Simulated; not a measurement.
# YAs: a sweep of one setting

```xyz
2
Lattice="0.0000 2.8930 2.8930 2.8930 0.0000 2.8930 2.8930 2.8930 0.0000" Properties=species:S:1:pos:R:3 pbc="T T T"
Y     0.0000    0.0000    0.0000
As    2.8930    2.8930    2.8930
```

Atoms are numbered in the order listed.

The conventional cell has a = 5.786 Å, b = 5.786 Å, c = 5.786 Å, α = 90.00°, β = 90.00°, γ = 90.00°. Y (atom 1) is surrounded by 6 As at 2.89 Å. Around As (atom 2) lie 6 Y at 2.89 Å.

The cell is COD entry 9008767, as deposited and not checked against the literature; nothing was relaxed.

These are results of DFT, PBE, all-electron LAPW, scalar-relativistic, not measurements.

The runs use a Γ-centred 10×10×10 k mesh, Fermi–Dirac smearing of 0.05 eV, basis error target 1 meV/atom, no spin polarisation. One setting is then changed at a time.

```
                   filling  energy at zero smearing less the base's (meV/atom)  P (GPa)  cutoff chosen (eV)
Fermi–Dirac 0.05 eV (base)                                                 0.0     1.62                 199
               tetrahedron                                                 0.4        –                 199
              cold 0.15 eV                                                 0.1     1.62                 199
          Gaussian 0.05 eV                                                 0.1     1.64                 199
       Fermi–Dirac 0.01 eV                                                 0.1     1.65                 199
  Methfessel–Paxton 0.2 eV                                                 0.0     1.63                 199
```

Timing: 6 timed runs behind this (inputs of 2 atoms) took 8 to 12 s of wall time each (median 8.8 s), on one thread (processor not recorded). The program was a development build.
